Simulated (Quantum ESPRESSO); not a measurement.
# FeO (Wuestite) (Fm-3m) in Quantum ESPRESSO: further runs

Runs on FeO (Wuestite). Level: LDA. Tasks: single point, equation of state.

All numbers are computed with Quantum ESPRESSO 7.5; they aren't measurements. Logs are shortened: lines on timing, memory, paths and dates and some standing lists are left out, and cuts for length are marked.

## 1. The structure

Symmetry: Fm-3m, No. 225, cubic system. The conventional cell has a = 4.311 Å, b = 4.311 Å, c = 4.311 Å, α = 90.00°, β = 90.00°, γ = 90.00°. Fe (site symmetry m-3m) is surrounded by 6 O at 2.16 Å. O (site symmetry m-3m) is surrounded by 6 Fe at 2.16 Å.

## 2. Single point, LDA, collinear spin, ferromagnetic start, 9.41 Å³/atom

pw.in reads:

```
&CONTROL
  calculation = 'scf'
  prefix = 'pwscf'
  outdir = './tmp'
  pseudo_dir = './pseudo'
  tstress = .true.
  disk_io = 'nowf'
/
&SYSTEM
  ibrav = 0
  nat = 2
  ntyp = 2
  ecutwfc = 56
  ecutrho = 448
  nbnd = 21
  occupations = 'smearing'
  smearing = 'fd'
  degauss = 0.00367493
  nspin = 2
  starting_magnetization(1) = 0.1875
  starting_magnetization(2) = 0
/
&ELECTRONS
  conv_thr = 4d-10
  electron_maxstep = 120
  mixing_beta = 0.3
/
ATOMIC_SPECIES
Fe    55.8450 fe_lda_v1.5.uspp.F.UPF
O     15.9990 o_lda_v1.2.uspp.F.UPF
CELL_PARAMETERS angstrom
   0.0000000000    2.1113998987    2.1113998987
   2.1113998987    0.0000000000    2.1113998987
   2.1113998987    2.1113998987    0.0000000000
ATOMIC_POSITIONS crystal
Fe     0.0000000000    0.0000000000    0.0000000000
O      0.5000000000    0.5000000000    0.5000000000
K_POINTS automatic
11 11 11 0 0 0
```

Potentials or basis: GBRV 1.5 LDA.

Command:

```
$ OMP_NUM_THREADS=1 mpirun -n 2 pw.x -nk 2 -in pw.in > pw.out
```

pw.out:

```text
This program is part of the open-source Quantum ESPRESSO suite
     for quantum simulation of materials; please cite
[... 13 lines left out ...]
     --------------------
     sticks:   dense  smooth     PW     G-vecs:    dense   smooth      PW
     Sum         967     499    163                20179     7239    1363

     Using Slab Decomposition

     bravais-lattice index     =            0
     lattice parameter (alat)  =       5.6427  a.u.
     unit-cell volume          =     127.0393 (a.u.)^3
     number of atoms/cell      =            2
     number of atomic types    =            2
     number of electrons       =        22.00
     number of Kohn-Sham states=           21
     kinetic-energy cutoff     =      56.0000  Ry
     charge density cutoff     =     448.0000  Ry
     scf convergence threshold =      4.0E-10
     mixing beta               =       0.3000
     number of iterations used =            8  plain     mixing
     Exchange-correlation= SLA  PZ   NOGX NOGC
                           (   1   1   0   0   0   0   0)

     celldm(1)=   5.642666  celldm(2)=   0.000000  celldm(3)=   0.000000
     celldm(4)=   0.000000  celldm(5)=   0.000000  celldm(6)=   0.000000

     crystal axes: (cart. coord. in units of alat)
               a(1) = (   0.000000   0.707107   0.707107 )
               a(2) = (   0.707107   0.000000   0.707107 )
               a(3) = (   0.707107   0.707107   0.000000 )

     reciprocal axes: (cart. coord. in units 2 pi/alat)
               b(1) = ( -0.707107  0.707107  0.707107 )
               b(2) = (  0.707107 -0.707107  0.707107 )
               b(3) = (  0.707107  0.707107 -0.707107 )

     PseudoPot. # 1 for Fe read from file:
     fe_lda_v1.5.uspp.F.UPF
     Pseudo is Ultrasoft + core correction, Zval = 16.0
     Generated by new atomic code, or converted to UPF format
     Using radial grid of  861 points,  6 beta functions with:
                l(1) =   0
                l(2) =   0
                l(3) =   1
                l(4) =   1
                l(5) =   2
                l(6) =   2
     Q(r) pseudized with  8 coefficients,  rinner =    1.000   1.000   1.000
                                                       1.000   1.000

     PseudoPot. # 2 for O  read from file:
     o_lda_v1.2.uspp.F.UPF
     Pseudo is Ultrasoft + core correction, Zval =  6.0
     Generated by new atomic code, or converted to UPF format
     Using radial grid of  737 points,  5 beta functions with:
                l(1) =   0
                l(2) =   0
                l(3) =   1
                l(4) =   1
                l(5) =   2
     Q(r) pseudized with  8 coefficients,  rinner =    0.900   0.900   0.900
                                                       0.900   0.900

     atomic species   valence    mass     pseudopotential
     Fe               16.00    55.84500     Fe( 1.00)
     O                 6.00    15.99900     O ( 1.00)

     Starting magnetic structure
     atomic species   magnetization
     Fe              0.188
     O               0.000

     48 Sym. Ops., with inversion, found

   Cartesian axes

     site n.     atom                  positions (alat units)
         1        Fe     tau(   1) = (   0.0000000   0.0000000   0.0000000  )
         2        O      tau(   2) = (   0.7071068   0.7071068   0.7071068  )

     number of k points=    56  Fermi-Dirac smearing, width (Ry)=  0.0037
                       cart. coord. in units 2pi/alat
        k(    1) = (   0.0000000   0.0000000   0.0000000), wk =   0.0007513
        k(    2) = (   0.0642824   0.0642824  -0.0642824), wk =   0.0060105
        k(    3) = (   0.1285649   0.1285649  -0.1285649), wk =   0.0060105
        k(    4) = (   0.1928473   0.1928473  -0.1928473), wk =   0.0060105
        k(    5) = (   0.2571297   0.2571297  -0.2571297), wk =   0.0060105
        k(    6) = (   0.3214122   0.3214122  -0.3214122), wk =   0.0060105
[... 48 lines left out ...]
        k(   55) = (  -0.0642824  -0.4499770   0.7071068), wk =   0.0180316
        k(   56) = (   0.0000000  -0.3856946   0.6428243), wk =   0.0180316

     Dense  grid:    20179 G-vectors     FFT dimensions: (  40,  40,  40)

     Smooth grid:     7239 G-vectors     FFT dimensions: (  27,  27,  27)

     Check: negative core charge=   -0.000032
     Generating pointlists ...
     new r_m :   0.2917 (alat units)  1.6459 (a.u.) for type    1
     new r_m :   0.2917 (alat units)  1.6459 (a.u.) for type    2

     Initial potential from superposition of free atoms

     starting charge      21.0000, renormalised to      22.0000
     Starting wfcs are   17 randomized atomic wfcs +    4 random wfcs

     Self-consistent Calculation

     iteration #  1     ecut=    56.00 Ry     beta= 0.30
     Davidson diagonalization with overlap
     ethr =  1.00E-02,  avg # of iterations =  5.6

     total energy              =    -282.41228169 Ry
     estimated scf accuracy    <       0.61496257 Ry

     total magnetization       =     3.52 Bohr mag/cell
     absolute magnetization    =     3.52 Bohr mag/cell

     iteration #  2     ecut=    56.00 Ry     beta= 0.30
     Davidson diagonalization with overlap
     ethr =  2.80E-03,  avg # of iterations =  1.8

     total energy              =    -282.53620942 Ry
     estimated scf accuracy    <       0.14142261 Ry

     total magnetization       =     3.17 Bohr mag/cell
     absolute magnetization    =     3.17 Bohr mag/cell

     iteration #  3     ecut=    56.00 Ry     beta= 0.30
     Davidson diagonalization with overlap
     ethr =  6.43E-04,  avg # of iterations =  1.2

     total energy              =    -282.56322764 Ry
     estimated scf accuracy    <       0.02045258 Ry

     total magnetization       =     3.63 Bohr mag/cell
     absolute magnetization    =     3.63 Bohr mag/cell

     iteration #  4     ecut=    56.00 Ry     beta= 0.30
     Davidson diagonalization with overlap
     ethr =  9.30E-05,  avg # of iterations =  1.6

     total energy              =    -282.56752836 Ry
     estimated scf accuracy    <       0.00928258 Ry

     total magnetization       =     3.69 Bohr mag/cell
     absolute magnetization    =     3.69 Bohr mag/cell

     iteration #  5     ecut=    56.00 Ry     beta= 0.30
     Davidson diagonalization with overlap
     ethr =  4.22E-05,  avg # of iterations =  1.2

     total energy              =    -282.57010970 Ry
     estimated scf accuracy    <       0.00131599 Ry

     total magnetization       =     3.90 Bohr mag/cell
     absolute magnetization    =     3.91 Bohr mag/cell

     iteration #  6     ecut=    56.00 Ry     beta= 0.30
     Davidson diagonalization with overlap
     ethr =  5.98E-06,  avg # of iterations =  2.5

     total energy              =    -282.57038225 Ry
     estimated scf accuracy    <       0.00036336 Ry

     total magnetization       =     3.98 Bohr mag/cell
     absolute magnetization    =     3.98 Bohr mag/cell

     iteration #  7     ecut=    56.00 Ry     beta= 0.30
     Davidson diagonalization with overlap
     ethr =  1.65E-06,  avg # of iterations =  1.9

     total energy              =    -282.57045443 Ry
     estimated scf accuracy    <       0.00001578 Ry

     total magnetization       =     3.99 Bohr mag/cell
     absolute magnetization    =     3.99 Bohr mag/cell

     iteration #  8     ecut=    56.00 Ry     beta= 0.30
     Davidson diagonalization with overlap
     ethr =  7.17E-08,  avg # of iterations =  1.2

     total energy              =    -282.57045745 Ry
     estimated scf accuracy    <       0.00000278 Ry

     total magnetization       =     3.99 Bohr mag/cell
     absolute magnetization    =     3.99 Bohr mag/cell

     iteration #  9     ecut=    56.00 Ry     beta= 0.30
     Davidson diagonalization with overlap
     ethr =  1.27E-08,  avg # of iterations =  1.5

     total energy              =    -282.57045858 Ry
     estimated scf accuracy    <       0.00000034 Ry

     total magnetization       =     3.99 Bohr mag/cell
     absolute magnetization    =     3.99 Bohr mag/cell

     iteration # 10     ecut=    56.00 Ry     beta= 0.30
     Davidson diagonalization with overlap
     ethr =  1.57E-09,  avg # of iterations =  1.3

     total energy              =    -282.57045862 Ry
     estimated scf accuracy    <       0.00000005 Ry

     total magnetization       =     3.99 Bohr mag/cell
     absolute magnetization    =     3.99 Bohr mag/cell

     iteration # 11     ecut=    56.00 Ry     beta= 0.30
     Davidson diagonalization with overlap
     ethr =  2.30E-10,  avg # of iterations =  1.6

     total energy              =    -282.57045864 Ry
     estimated scf accuracy    <          8.1E-09 Ry

     total magnetization       =     3.99 Bohr mag/cell
     absolute magnetization    =     3.99 Bohr mag/cell

     iteration # 12     ecut=    56.00 Ry     beta= 0.30
     Davidson diagonalization with overlap
     ethr =  3.67E-11,  avg # of iterations =  1.6

     total energy              =    -282.57045864 Ry
     estimated scf accuracy    <          8.3E-09 Ry

     total magnetization       =     3.99 Bohr mag/cell
     absolute magnetization    =     3.99 Bohr mag/cell

     iteration # 13     ecut=    56.00 Ry     beta= 0.30
     Davidson diagonalization with overlap
     ethr =  3.67E-11,  avg # of iterations =  1.3

     Magnetic moment per site  (integrated on atomic sphere of radius R)
     atom   1 (R=0.292)  charge= 13.4795  magn=  3.3951
     atom   2 (R=0.292)  charge=  5.7524  magn=  0.3487

     End of self-consistent calculation

     Number of k-points >= 100: set verbosity='high' to print the bands.

     the Fermi energy is    15.2169 ev

!    total energy              =    -282.57045865 Ry
     estimated scf accuracy    <          3.0E-11 Ry
     smearing contrib. (-TS)   =      -0.00087005 Ry
     internal energy E=F+TS    =    -282.56958860 Ry

     The total energy is F=E-TS. E is the sum of the following terms:
     one-electron contribution =    -130.62146092 Ry
     hartree contribution      =      78.20932472 Ry
     xc contribution           =     -36.16985465 Ry
     ewald contribution        =    -193.98759775 Ry

     total magnetization       =     3.99 Bohr mag/cell
     absolute magnetization    =     3.99 Bohr mag/cell

     convergence has been achieved in  13 iterations

     Computing stress (Cartesian axis) and pressure

          total   stress  (Ry/bohr**3)                   (kbar)     P=      -41.68
  -0.00028333  -0.00000000   0.00000000          -41.68       -0.00        0.00
  -0.00000000  -0.00028333  -0.00000000           -0.00      -41.68       -0.00
   0.00000000   0.00000000  -0.00028333            0.00        0.00      -41.68

=------------------------------------------------------------------------------=
   JOB DONE.
=------------------------------------------------------------------------------=
```

Wall time 22 s (2 MPI ranks of Arm Neoverse V2, shared host); peak memory 0.2 GiB.

Results:

| Property | Result |
| --- | --- |
| Free energy | -3844.5669 eV |
| Pressure | -4.2 GPa |
| Band gap on the k mesh | none (metal or under the smearing width) |
| Net moment | 3.99 μB per cell |
| Absolute moment | 3.99 μB per cell |
| Site moments | Fe +3.40; O +0.35 μB |
| Valence electrons inside the program's atomic spheres | Fe 13.48; O 5.75 |

Caveat: a cell with one magnetic atom can't hold antiferromagnetic order, which such compounds often take; semilocal functionals often make such compounds metallic where correlation or magnetic order opens a gap, which also shifts bond lengths.

## 3. Single point, LDA, collinear spin, ferromagnetic start, 9.61 Å³/atom

Changes to pw.in since step 2:

```diff
@@ -31,5 +31,5 @@
 CELL_PARAMETERS angstrom
-   0.0000000000    2.1113998987    2.1113998987
-   2.1113998987    0.0000000000    2.1113998987
-   2.1113998987    2.1113998987    0.0000000000
+   0.0000000000    2.1262694020    2.1262694020
+   2.1262694020    0.0000000000    2.1262694020
+   2.1262694020    2.1262694020    0.0000000000
 ATOMIC_POSITIONS crystal
```

Potentials or basis: GBRV 1.5 LDA.

Command:

```
$ OMP_NUM_THREADS=1 mpirun -n 2 pw.x -nk 2 -in pw.in > pw.out
```

Wall time 21 s (2 MPI ranks of Arm Neoverse V2, shared host); peak memory 0.2 GiB.

Results (log left out):

```
Free energy                                           : -3844.5518 eV
Pressure                                              : -8.3 GPa
Band gap on the k mesh                                : none (metal or under the smearing width)
Net moment                                            : 4.00 μB per cell
Absolute moment                                       : 4.00 μB per cell
Site moments                                          : Fe +3.41; O +0.35 μB
Valence electrons inside the program's atomic spheres : Fe 13.50; O 5.77
```

Caveat: a cell with one magnetic atom can't hold antiferromagnetic order, which such compounds often take; semilocal functionals often make such compounds metallic where correlation or magnetic order opens a gap, which also shifts bond lengths.

## 4. Single point, LDA, collinear spin, ferromagnetic start, 9.81 Å³/atom

Changes to pw.in since step 3:

```diff
@@ -31,5 +31,5 @@
 CELL_PARAMETERS angstrom
-   0.0000000000    2.1262694020    2.1262694020
-   2.1262694020    0.0000000000    2.1262694020
-   2.1262694020    2.1262694020    0.0000000000
+   0.0000000000    2.1409337923    2.1409337923
+   2.1409337923    0.0000000000    2.1409337923
+   2.1409337923    2.1409337923    0.0000000000
 ATOMIC_POSITIONS crystal
```

Command:

```
$ OMP_NUM_THREADS=1 mpirun -n 2 pw.x -nk 2 -in pw.in > pw.out
```

Wall time 21 s (2 MPI ranks of Arm Neoverse V2, shared host); peak memory 0.2 GiB.

The run converged. Its results:

- Free energy: -3844.5266 eV
- Pressure: -12.1 GPa
- Band gap on the k mesh: none (metal or under the smearing width)
- Net moment: 4.00 μB per cell
- Absolute moment: 4.01 μB per cell
- Site moments: Fe +3.42; O +0.34 μB
- Valence electrons inside the program's atomic spheres: Fe 13.52; O 5.78

Caveat: a cell with one magnetic atom can't hold antiferromagnetic order, which such compounds often take; semilocal functionals often make such compounds metallic where correlation or magnetic order opens a gap, which also shifts bond lengths.

## 5. Single point, LDA, collinear spin, ferromagnetic start, 10.01 Å³/atom

Changes to pw.in since step 4:

```diff
@@ -31,5 +31,5 @@
 CELL_PARAMETERS angstrom
-   0.0000000000    2.1409337923    2.1409337923
-   2.1409337923    0.0000000000    2.1409337923
-   2.1409337923    2.1409337923    0.0000000000
+   0.0000000000    2.1554000000    2.1554000000
+   2.1554000000    0.0000000000    2.1554000000
+   2.1554000000    2.1554000000    0.0000000000
 ATOMIC_POSITIONS crystal
```

Command:

```
$ OMP_NUM_THREADS=1 mpirun -n 2 pw.x -nk 2 -in pw.in > pw.out
```

Wall time 21 s (2 MPI ranks of Arm Neoverse V2, shared host); peak memory 0.2 GiB.

The run converged. Its results:

```yaml
Free_energy: -3844.4926 eV
Pressure: -15.5 GPa
Band_gap_on_the_k_mesh: none (metal or under the smearing width)
Net_moment: 4.00 μB per cell
Absolute_moment: 4.01 μB per cell
Site_moments: Fe +3.43; O +0.34 μB
Valence_electrons_inside_the_program's_atomic_spheres: Fe 13.54; O 5.80
```

Caveat: a cell with one magnetic atom can't hold antiferromagnetic order, which such compounds often take; semilocal functionals often make such compounds metallic where correlation or magnetic order opens a gap, which also shifts bond lengths.

## 6. Single point, LDA, collinear spin, ferromagnetic start, 10.21 Å³/atom

Changes to pw.in since step 5:

```diff
@@ -31,5 +31,5 @@
 CELL_PARAMETERS angstrom
-   0.0000000000    2.1554000000    2.1554000000
-   2.1554000000    0.0000000000    2.1554000000
-   2.1554000000    2.1554000000    0.0000000000
+   0.0000000000    2.1696745882    2.1696745882
+   2.1696745882    0.0000000000    2.1696745882
+   2.1696745882    2.1696745882    0.0000000000
 ATOMIC_POSITIONS crystal
```

Potentials or basis: GBRV 1.5 LDA.

Command:

```
$ OMP_NUM_THREADS=1 mpirun -n 2 pw.x -nk 2 -in pw.in > pw.out
```

It took 20 s on 2 MPI ranks of Arm Neoverse V2, shared host; peak memory 0.22 GiB.

The run converged. Its results:

* Free energy: -3844.4506 eV
* Pressure: -18.4 GPa
* Band gap on the k mesh: none (metal or under the smearing width)
* Net moment: 4.00 μB per cell
* Absolute moment: 4.01 μB per cell
* Site moments: Fe +3.44; O +0.33 μB
* Valence electrons inside the program's atomic spheres: Fe 13.56; O 5.81

Caveat: a cell with one magnetic atom can't hold antiferromagnetic order, which such compounds often take; semilocal functionals often make such compounds metallic where correlation or magnetic order opens a gap, which also shifts bond lengths.

## 7. Single point, LDA, collinear spin, ferromagnetic start, 10.41 Å³/atom

Changes to pw.in since step 6:

```diff
@@ -31,5 +31,5 @@
 CELL_PARAMETERS angstrom
-   0.0000000000    2.1696745882    2.1696745882
-   2.1696745882    0.0000000000    2.1696745882
-   2.1696745882    2.1696745882    0.0000000000
+   0.0000000000    2.1837637790    2.1837637790
+   2.1837637790    0.0000000000    2.1837637790
+   2.1837637790    2.1837637790    0.0000000000
 ATOMIC_POSITIONS crystal
```

Command:

```
$ OMP_NUM_THREADS=1 mpirun -n 2 pw.x -nk 2 -in pw.in > pw.out
```

It took 23 s on 2 MPI ranks of Arm Neoverse V2, shared host; peak memory 0.22 GiB.

Results (log left out):

```
Free energy                                           : -3844.4016 eV
Pressure                                              : -21.1 GPa
Band gap on the k mesh                                : none (metal or under the smearing width)
Net moment                                            : 4.00 μB per cell
Absolute moment                                       : 4.01 μB per cell
Site moments                                          : Fe +3.45; O +0.33 μB
Valence electrons inside the program's atomic spheres : Fe 13.58; O 5.83
```

Caveat: a cell with one magnetic atom can't hold antiferromagnetic order, which such compounds often take; semilocal functionals often make such compounds metallic where correlation or magnetic order opens a gap, which also shifts bond lengths.

## 8. Single point, LDA, collinear spin, ferromagnetic start, 10.61 Å³/atom

Changes to pw.in since step 7:

```diff
@@ -31,5 +31,5 @@
 CELL_PARAMETERS angstrom
-   0.0000000000    2.1837637790    2.1837637790
-   2.1837637790    0.0000000000    2.1837637790
-   2.1837637790    2.1837637790    0.0000000000
+   0.0000000000    2.1976734774    2.1976734774
+   2.1976734774    0.0000000000    2.1976734774
+   2.1976734774    2.1976734774    0.0000000000
 ATOMIC_POSITIONS crystal
```

Command:

```
$ OMP_NUM_THREADS=1 mpirun -n 2 pw.x -nk 2 -in pw.in > pw.out
```

Wall time 20 s (2 MPI ranks of Arm Neoverse V2, shared host); peak memory 0.22 GiB.

The run converged. Its results:

```
Free energy                                           : -3844.3462 eV
Pressure                                              : -23.4 GPa
Band gap on the k mesh                                : none (metal or under the smearing width)
Net moment                                            : 4.00 μB per cell
Absolute moment                                       : 4.01 μB per cell
Site moments                                          : Fe +3.46; O +0.33 μB
Valence electrons inside the program's atomic spheres : Fe 13.60; O 5.84
```

Caveat: a cell with one magnetic atom can't hold antiferromagnetic order, which such compounds often take; semilocal functionals often make such compounds metallic where correlation or magnetic order opens a gap, which also shifts bond lengths.

## 9. Equation of state, LDA, collinear spin, ferromagnetic start

Potentials or basis: GBRV 1.5 LDA.

This step only gathers the single runs of the series.

What came out:

```
Equilibrium volume : 9.25 Å³/atom (rough: see the caveat)
Bulk modulus       : 228 GPa (rough)
```

Energy against volume, from the lowest point:
```
volume (Å³/atom)  energy (meV/atom)
           9.413               0.00
           9.613               7.57
           9.813              20.15
          10.013              37.18
          10.214              58.18
          10.414              82.69
          10.614             110.37
```

Caveat: the minimum lies near or beyond the end of the volumes run.
